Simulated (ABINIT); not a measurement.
BaF2 (Frankdicksonite):

```xyz
3
Lattice="0.0000 3.1000 3.1000 3.1000 0.0000 3.1000 3.1000 3.1000 0.0000" Properties=species:S:1:pos:R:3 pbc="T T T"
Ba    0.0000    0.0000    0.0000
F     4.6501    4.6501    4.6501
F     1.5500    1.5500    1.5500
```

Base run:

```yaml
Program: ABINIT 10.8.3 (patched build)
Functional: rPW86PBE
Potentials_or_basis: JTH PAW PBE v2.0
Cutoff: 626 eV
k_mesh: 8 × 8 × 8
Occupations: fermi-dirac, width 0.05 eV
Spin: no spin polarisation
```

Its results: band gap on the k mesh 6.64 eV, indirect (least direct gap 6.73 eV); pressure 3.2 GPa.

Q: After a change of settings the same cell gave: band gap on the k mesh 6.68 eV, indirect (least direct gap 6.77 eV); pressure -1.3 GPa. Which change was it?
A. functional from rPW86PBE to AM05
B. functional from rPW86PBE to PBEsol; potentials or basis from JTH PAW PBE v2.0 to PseudoDojo NC SR PBEsol v0.4.1 standard; cutoff from 626 eV to 1143 eV
C. functional from rPW86PBE to BP86
D. functional from rPW86PBE to revPBE

A: B.

Caveats: spin-orbit coupling is left out, which moves the levels of the heavy elements; this set's barium file shifts pressures by 1.5 GPa and gaps by 0.1 eV against other sets (some runs); the PAW data sets were made with another functional, which shifts forces and pressure a little (some runs); this release of the barium file is off (some runs).

Wall-clock times with 3 atoms in the input: PBEsol single point, 54 s; rPW86PBE band structure, 81 s; AM05 band structure, 90 s; revPBE band structure, 1.8 min; BP86 band structure, 2 min; PBEsol band structure, 3.9 min. They ran on one thread of Arm Neoverse V2. Launch command: `abinit run.abi > log 2>&1`. This isn't a like-for-like benchmark. The hosts were shared, so the times are rough.
